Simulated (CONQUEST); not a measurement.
# TaS2 (P1) in CONQUEST: convergence with scf tolerance

Aim: find how far scf tolerance must go before the results for TaS2 settle, at PBE. This setting moves, with any that are tied to it; all else stays.

Program: CONQUEST 1.3. These are calculated values, not measurements. Logs are shortened: lines on timing, memory, paths and dates and some standing lists are left out, and cuts for length are marked.

**1. The cell of the first run**

The typed cell holds 12 atoms: a = 3.339 Å, b = 5.782 Å, c = 12.551 Å, α = 90.00°, β = 90.00°, γ = 90.00°.

The cell is a database's computed one.

The cell isn't the ideal one: atoms moved at random.

**2. With scf tolerance 0.01**

The input, Conquest_input:

```
IO.Title TaS2
IO.Coordinates coords.dat
IO.FractionalAtomicCoords T
IO.Iprint 2
IO.Iprint_init 1
General.NumberOfSpecies 2
General.PseudopotentialType hamann
AtomMove.TypeOfRun static
AtomMove.FullStress T
Grid.GridCutoff 120
DM.SolutionMethod diagon
Diag.MPMesh T
Diag.GammaCentred T
Diag.MPMeshX 6
Diag.MPMeshY 4
Diag.MPMeshZ 2
Diag.kT 0.00183747
minE.SCTolerance 0.01
SC.MaxIters 100
IO.AtomChargeOutput T
SC.KerkerPreCondition T
SC.KerkerFactor 0.3
SC.LinearMixingFactor 0.3
%block ChemicalSpeciesLabel
1 180.950 Ta
2 32.070 S
%endblock
```

The input, coords.dat:

```
    6.3088888679     0.0000000000     0.0000000000
    0.0000000000    10.9273160595     0.0000000000
    0.0000000000     0.0000000000    23.7180914662
12
  0.4949575000   0.4998065000   0.2511350000 1 T T T
  0.9949575000   0.9998065000   0.2511350000 1 T T T
  0.0000815000   0.0006745000   0.7497630000 1 T T T
  0.5000815000   0.5006745000   0.7497630000 1 T T T
  0.0008850000   0.6651040000   0.6266410000 2 T T T
  0.5008850000   0.1651040000   0.6266410000 2 T T T
  0.4998850000   0.8347160000   0.1256010000 2 T T T
  0.9998850000   0.3347160000   0.1256010000 2 T T T
  0.0069225000   0.3320635000   0.3741120000 2 T T T
  0.5069225000   0.8320635000   0.3741120000 2 T T T
  0.0014000000   0.6651900000   0.8739540000 2 T T T
  0.5014000000   0.1651900000   0.8739540000 2 T T T
```

Potentials or basis: PseudoDojo NC PBE, SZP, grid cutoff 120 Ha.

On the command line:

```bash
OMP_NUM_THREADS=1 Conquest
```

Standard output:

```text
Simulation cell dimensions:     6.3089 a0 x    10.9273 a0 x    23.7181 a0

      Atomic coordinates (a0)
         Atom         X         Y         Z  Species
            1    3.1226    5.4615    5.9564        1
            2    6.2771   10.9252    5.9564        1
            3    0.0005    0.0074   17.7829        1
            4    3.1550    5.4710   17.7829        1
            5    0.0056    7.2678   14.8627        2
            6    3.1600    1.8041   14.8627        2
            7    3.1537    9.1212    2.9790        2
            8    6.3082    3.6575    2.9790        2
            9    0.0437    3.6286    8.8732        2
           10    3.1981    9.0922    8.8732        2
           11    0.0088    7.2687   20.7285        2
           12    3.1633    1.8051   20.7285        2

         Monkhorst-Pack mesh:   6 x   4 x   2 gamma-centred
        This calculation includes non-local pseudopotentials,
         with a maximum core radius of      7.79231071

    Job title: TaS2
    Job to be run: static calculation

[... 5 lines left out ...]
      Using Fermi-Dirac smearing

    Integration grid size:     32 x   60 x  120

    Integration grid spacing:  0.197 a0 x 0.182 a0 x 0.198 a0

    Number of species:  2
    --------------------------------------------------------
    |   #  mass (au)  Charge (e)  SF Rad (a0)  NSF  Label  |
    --------------------------------------------------------
    |   1    180.950      13.000        8.104   13  Ta     |
    |   2     32.070       6.000        6.325    9  S      |
    --------------------------------------------------------
          SCF tolerance:                 0.01000000
          SCF iterations:               100

    The functional used will be GGA PBE96

           radial cut-off to be used is taken to be max PAO cut-off radius for this species:    7.792311

           greatest ang. mom. for making density from PAOs:  2

           radial cut-off to be used is taken to be max PAO cut-off radius for this species:    6.083497

           greatest ang. mom. for making density from PAOs:  2
    Minimum blocs/proc is     3600. Maximum blocs/proc is     3600
    set_atom_dens: In set_atomic_density, electrons :     100.000000000000
 matrix_size & matrix_size_padH =          124         124

    Screened ion int: energy:    -245.669966720718 Ha

    new_SC_potl: Starting.  Tolerance:  0.10000E-01

    PulayMixSC: Starting Pulay mixing, A_up =  0.300 A_dn =  0.300
    PulayMixSC: Spin non-polarised calculation.
    PulayMixSC: with Kerker preconditioning, q0 =  0.300
          Harris-Foulkes Energy            :      -349.084782262757528 Ha
          GroundState Energy (E-(1/2)TS)   :      -349.086272296148366 Ha
          Free Energy (E-TS)               :      -349.087762329539146 Ha
          DFT Total Energy                 :      -348.759007922728756 Ha
          Total number of electrons        :        99.999999999998252
    PulayMixSC: Pulay iteration     1 residual:              0.20668E-02
    PulayMixSC: reached SCF residual of  0.20668E-02 after      1 iterations
      | Number of electrons      =       100.000000
      |* band energy as 2Tr[K.H] =       -83.889068292616287 Ha
      |  screened ion-ion energy =      -245.669966720718293 Ha
      |  Ha correction           =        -0.389023141769803 Ha
      |  XC correction           =       -19.525747249422938 Ha
      | GS Energy as E-(1/2)TS   =      -349.086272296148366 Ha
      | Free Energy as E-TS      =      -349.087762329539146 Ha
      |* Harris-Foulkes energy   =      -349.084782262757528 Ha
      |* DFT total energy        =      -348.759007922728756 Ha
      |  estimated accuracy      =        -0.325774340028772 Ha

    force: Forces on atoms (Ha/a0)
    force:  Atom   X              Y              Z
    force:     1   0.0049439540   0.0003236675  -0.0046732099
    force:     2   0.0049439540   0.0003236675  -0.0046732099
    force:     3   0.0005887821  -0.0018185628   0.0019295095
    force:     4   0.0005887821  -0.0018185628   0.0019295095
    force:     5  -0.0011029204   0.0069502814  -0.2381189019
    force:     6  -0.0011029204   0.0069502814  -0.2381189019
    force:     7  -0.0069988850  -0.0046015554  -0.2183544331
    force:     8  -0.0069988850  -0.0046015554  -0.2183544331
    force:     9  -0.0162296356   0.0003654773   0.2414558848
    force:    10  -0.0162296356   0.0003654773   0.2414558848
    force:    11  -0.0017108827   0.0065520538   0.2287327778
    force:    12  -0.0017108827   0.0065520538   0.2287327778

    force: Maximum force :        0.24145588(Ha/a0) on atom         9 in z direction
    force: Force Residual:        0.18950890 Ha/a0
    force: Total stress:         27.83971020    -0.37056228     0.73120162 GPa
                            -0.37056228    27.94763636    -0.41210121
                             0.73120162    -0.41210121     9.55032437
    force: Average pressure:    -21.77922364 GPa

    force: Finished force
    get_E_and_F: Change in energy during last step of electronic optimisation: -0.34908E+03

    BIBLIOGRAPHY: Please consider citing the following references in the conquest.bib file

    CONQUEST:         Bowler2002pt, Miyazaki2004, Nakata2020
    Basis:            Bowler2019
    DM:               Bowler:2006xr
    Pseudopotentials: Hamann2013, Bowler2019
    XC functional:    Perdew1996
```

Run time: 34 s. Hardware: 1 thread of AMD EPYC 7B13 (Zen 3), shared host; peak memory 1.1 GiB.

Results:

```yaml
Free_energy: -9499.1619 eV
Band_gap_on_the_k_mesh: none (metal or under the smearing width)
Mulliken_charges: Ta +1.32, +1.30; S -0.66, -0.65 e
```

**3. With scf tolerance 0.001**

Edit Conquest_input of step 2 so:

```diff
@@ -17,3 +17,3 @@
 Diag.kT 0.00183747
-minE.SCTolerance 0.01
+minE.SCTolerance 0.001
 SC.MaxIters 100
```

coords.dat is that of step 2.

Potentials or basis: PseudoDojo NC PBE, SZP, grid cutoff 120 Ha.

On the command line:

```bash
OMP_NUM_THREADS=1 Conquest
```

Run time: 42 s. Hardware: 1 thread of AMD EPYC 7B13 (Zen 3), shared host; peak memory 1.1 GiB.

What came out:

| Item | Value |
| --- | --- |
| Free energy | -9496.4604 eV |
| Pressure | -1.1 GPa |
| Band gap on the k mesh | none (metal or under the smearing width) |
| Mulliken charges | Ta +0.51, +0.53; S -0.26, -0.25 e |

**4. With scf tolerance 0.0001**

Edit Conquest_input of step 3 so:

```diff
@@ -17,3 +17,3 @@
 Diag.kT 0.00183747
-minE.SCTolerance 0.001
+minE.SCTolerance 0.0001
 SC.MaxIters 100
```

coords.dat is that of step 3.

On the command line:

```bash
OMP_NUM_THREADS=1 Conquest
```

It took 55 s on 1 thread of AMD EPYC 7B13 (Zen 3), shared host; peak memory 1.1 GiB.

It converged, with:

```yaml
Free_energy: -9496.4352 eV
Pressure: 2.0 GPa
Band_gap_on_the_k_mesh: none (metal or under the smearing width)
Mulliken_charges: Ta +0.57, +0.56; S -0.28 e
```

**5. With scf tolerance 1e-05**

Edit Conquest_input of step 4 so:

```diff
@@ -17,3 +17,3 @@
 Diag.kT 0.00183747
-minE.SCTolerance 0.0001
+minE.SCTolerance 1e-05
 SC.MaxIters 100
```

coords.dat is that of step 4.

On the command line:

```bash
OMP_NUM_THREADS=1 Conquest
```

It took 65 s on 1 thread of AMD EPYC 7B13 (Zen 3), shared host; peak memory 1.1 GiB.

It converged, with:

| Property | Result |
| --- | --- |
| Free energy | -9496.4338 eV |
| Pressure | 3.0 GPa |
| Largest force | 0.876 eV/Å |
| Band gap on the k mesh | none (metal or under the smearing width) |
| Mulliken charges | Ta +0.57; S -0.29, -0.28 e |

**6. With scf tolerance 1e-06**

Edit Conquest_input of step 5 so:

```diff
@@ -17,3 +17,3 @@
 Diag.kT 0.00183747
-minE.SCTolerance 1e-05
+minE.SCTolerance 1e-06
 SC.MaxIters 100
```

coords.dat is that of step 5.

Potentials or basis: PseudoDojo NC PBE, SZP, grid cutoff 120 Ha.

On the command line:

```bash
OMP_NUM_THREADS=1 Conquest
```

Wall time 90 s (1 thread of AMD EPYC 7B13 (Zen 3), shared host); peak memory 1.1 GiB.

Results (log left out):

```yaml
Free_energy: -9496.4338 eV
Pressure: 3.0 GPa
Largest_force: 0.858 eV/Å
Band_gap_on_the_k_mesh: none (metal or under the smearing width)
Mulliken_charges: Ta +0.57; S -0.29, -0.28 e
```

**7. With scf tolerance 1e-07**

Edit Conquest_input of step 6 so:

```diff
@@ -17,3 +17,3 @@
 Diag.kT 0.00183747
-minE.SCTolerance 1e-06
+minE.SCTolerance 1e-07
 SC.MaxIters 100
```

coords.dat is that of step 6.

On the command line:

```bash
OMP_NUM_THREADS=1 Conquest
```

Wall time 2.1 min (1 thread of AMD EPYC 7B13 (Zen 3), shared host); peak memory 1.1 GiB.

Results (log left out):

| Property | Result |
| --- | --- |
| Free energy | -9496.4338 eV |
| Pressure | 3.1 GPa |
| Largest force | 0.858 eV/Å |
| Band gap on the k mesh | none (metal or under the smearing width) |
| Mulliken charges | Ta +0.57; S -0.29, -0.28 e |

**8. With scf tolerance 1e-08**

Edit Conquest_input of step 7 so:

```diff
@@ -17,3 +17,3 @@
 Diag.kT 0.00183747
-minE.SCTolerance 1e-07
+minE.SCTolerance 1e-08
 SC.MaxIters 100
```

coords.dat is that of step 7.

On the command line:

```bash
OMP_NUM_THREADS=1 Conquest
```

Run time: 2.7 min. Hardware: 1 thread of AMD EPYC 7B13 (Zen 3), shared host; peak memory 1.1 GiB.

It converged, with:

| Quantity | Value |
| --- | --- |
| Free energy | -9496.4338 eV |
| Pressure | 3.1 GPa |
| Largest force | 0.858 eV/Å |
| Band gap on the k mesh | none (metal or under the smearing width) |
| Mulliken charges | Ta +0.57; S -0.29, -0.28 e |

**9. With scf tolerance 1e-09**

Edit Conquest_input of step 8 so:

```diff
@@ -17,3 +17,3 @@
 Diag.kT 0.00183747
-minE.SCTolerance 1e-08
+minE.SCTolerance 1e-09
 SC.MaxIters 100
```

coords.dat is that of step 8.

Potentials or basis: PseudoDojo NC PBE, SZP, grid cutoff 120 Ha.

On the command line:

```bash
OMP_NUM_THREADS=1 Conquest
```

It took 3.3 min on 1 thread of AMD EPYC 7B13 (Zen 3), shared host; peak memory 1.1 GiB.

It converged, with:

* Free energy: -9496.4338 eV
* Pressure: 3.1 GPa
* Largest force: 0.858 eV/Å
* Band gap on the k mesh: none (metal or under the smearing width)
* Mulliken charges: Ta +0.57; S -0.29, -0.28 e

**10. Summary**

```
scf tolerance  energy less the tightest run, at zero smearing (meV/atom)  pressure (GPa)  SCF cycles  CPU time (s)  peak memory (GiB)
         0.01                                                    -227.48               -           1            34                1.1
        0.001                                                      -2.25           -1.12           3            42                1.1
       0.0001                                                      -0.12            1.98           5            55                1.1
        1e-05                                                       0.00            3.02           8            65                1.1
        1e-06                                                       0.00            3.05          15            90                1.1
        1e-07                                                       0.00            3.05          24           130                1.1
        1e-08                                                       0.00            3.05          33           160                1.1
        1e-09                                                       0.00            3.05          40           200                1.1
```

Against the tightest run, the energy stays within 1 meV/atom from 0.0001 on; the pressure stays within 0.1 GPa from 1e-05 on. The tightest run that finished is the yardstick and may itself not be fully converged.

Caveats: the atomic basis is small; the basis of atomic orbitals isn't converged, which shifts pressures, moduli and gaps.
